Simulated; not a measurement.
Runs of the program on TiNi. The structure is monoclinic, space group P2_1/m (No. 11). The conventional cell has a = 2.884 Å, b = 4.106 Å, c = 4.667 Å, α = 90.00°, β = 97.94°, γ = 90.00°. Around Ni (site symmetry m) lie 7 Ti at 2.51 to 2.62 Å and 4 Ni at 2.61 to 2.88 Å. Around Ti (site symmetry m) lie 7 Ni at 2.51 to 2.62 Å and 2 Ti at 2.88 Å.

```tsv
task	level	potentials or basis	cutoff (eV)	basis error allowed	pressure (GPa)	moment (μB)	V0 of scaled cells (Å³/atom)	B0 (GPa)	largest force (eV/Å)
band structure	PBEsol	all-electron LAPW, scalar-relativistic	274	0.002 eV/atom	-5.9	0.00	-	-	0.14
band structure	PBEsol	all-electron LAPW, inner shells corrected to Dirac's equation	274	0.002 eV/atom	-5.9	0.00	-	-	0.14
equation of state	r2SCAN	all-electron LAPW, scalar-relativistic	-	0.002 eV/atom	-	-	13.42	175	-
band structure	PBEsol	all-electron LAPW, non-relativistic	274	0.002 eV/atom	(b)	0.00	-	-	(a)
band structure	PBEsol	all-electron PAW datasets made for the crystal	300	-	-5.9	0.00	-	-	0.14
band structure	LDA	all-electron LAPW, scalar-relativistic	273	0.002 eV/atom	-11.3	0.00	-	-	0.19
equation of state	PBEsol	all-electron LAPW, scalar-relativistic	-	0.001 eV/atom	-	-	(c)	177	-
single point	PBEsol	all-electron LAPW, scalar-relativistic	296	0.001 eV/atom	-5.9	0.00	-	-	0.14
band structure	r2SCAN	all-electron LAPW, scalar-relativistic	274	0.002 eV/atom	-3.2	0.00	-	-	0.16
```

Alike in all rows: spin collinear, ferromagnetic start; cell as given; k mesh 9 × 7 × 6; smearing fermi-dirac 0.05 eV.

**Question.** Estimate the missing entries.

**Answer.** (a) 0.09; (b) -3.6; (c) 13.20.

Caveats: the cell was scaled at fixed shape and fractional positions, which overstates the stiffness of a crystal with free parameters, most of all of layers and chains (some runs).

Not every run made on this cell is shown here.

Wall-clock times with 4 atoms in the input: LDA band structure, 42 s; PBEsol band structure (4 runs), 42 to 53 s each; PBEsol single point, 54 s; r2SCAN band structure, 75 s; PBEsol equation of state, 5.6 min; r2SCAN equation of state, 9.8 min. They ran on 4 threads of Arm Neoverse V2 or Intel Xeon Platinum 8375C (Ice Lake). The times give a sense of scale, and aren't a controlled comparison. The hosts were shared with other jobs. The program was a development build.
